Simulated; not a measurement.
YNi5 (P6/mmm); start Ni2↑ Ni3↑ Ni4↑ Ni5↑ Ni6↓.

```xyz
6
Lattice="4.8800 0.0000 0.0000 -2.4400 4.2262 0.0000 0.0000 0.0000 3.9800" Properties=species:S:1:pos:R:3 pbc="T T T"
Y     0.0000    0.0000    0.0000
Ni    2.4400    0.0000    1.9900
Ni    1.2200    2.1131    1.9900
Ni   -1.2200    2.1131    1.9900
Ni    0.0000    2.8175    0.0000
Ni    2.4400    1.4087    0.0000
```

Geometry: a structure as deposited in COD; nothing is relaxed.

Functional, mesh and filling: PBE, 5×5×6 k mesh, Fermi–Dirac smearing of 0.05 eV. AE-PAW is all-electron PAW on datasets made for the crystal. Site moments are integrated in spheres about the atoms. Start moments (μB): Ni2 0.4, Ni3 0.4, Ni4 0.4, Ni5 0.3, Ni6 -0.3.

The self-consistent cycle went as follows.

```tsv
iteration	Harris–Foulkes energy less the last (meV)	density residual (eV)	M (μB)	∫|m| (μB)
1	-12656.750	1.0e+02	1.2142	1.7048
2	-5652.843	1.2e+01	0.4693	0.9000
3	-1962.182	2.0e+01	1.1084	1.3749
4	-717.173	8.2e+00	0.7985	1.1490
5	452.600	3.1e-01	0.9716	1.1712
6	212.179	1.5e-01	0.9676	1.1717
7	24.145	5.3e-01	1.0464	1.2624
8	19.971	3.3e-02	1.0428	1.2686
9	22.986	6.0e-03	1.0808	1.3178
10	14.207	2.4e-03	1.1165	1.3643
11	24.057	4.8e-04	1.1602	1.4292
12	23.009	3.1e-04	1.1976	1.4799
13	15.234	2.4e-04	1.2318	1.5232
14	-2.424	9.4e-02	1.3352	1.6610
15	4.826	5.5e-03	1.3496	1.6767
16	0.200	2.6e-02	1.5011	1.8848
17	-17.672	2.6e-01	1.6134	2.0545
18	-0.009	3.4e-03	1.6072	2.0499
19	0.065	8.4e-04	1.5954	2.0366
20	-0.022	4.6e-04	1.6186	2.0784
21	0.005	1.1e-05	1.6076	2.0606
22	0.001	5.8e-06	1.6163	2.0746
23	0.000	3.0e-06	1.6135	2.0702
24	0.000	8.7e-07	1.6139	2.0708
25	0.000	1.4e-06	1.6138	2.0707
26	0.000	1.3e-07	1.6138	2.0707
27	0.000	5.8e-09	1.6139	2.0708
```

Site moments (μB): Y1 -0.04, Ni2 0.41, Ni3 0.41, Ni4 0.41, Ni5 0.30, Ni6 0.30. Cell moment 1.61 μB.

The runs typed with the search for lower states off end where their start leads. None of this fixes the real material's magnetic order: only patterns that fit the cell were computed, at zero temperature, with a functional that can overstate moments.

The run behind this (6 atoms in its input) needed 5.3 min (wall time) on 3 threads of Intel Xeon at 2.5 GHz (Skylake/Cascade Lake), with a peak memory of 2.1 GiB. Command: `dft run input.yaml --threads 3 --pin off --max-ram 9216MiB --backend cpu --events-out ev --progress --plain --runs-dir out`. The host was shared, and the program was a development build.
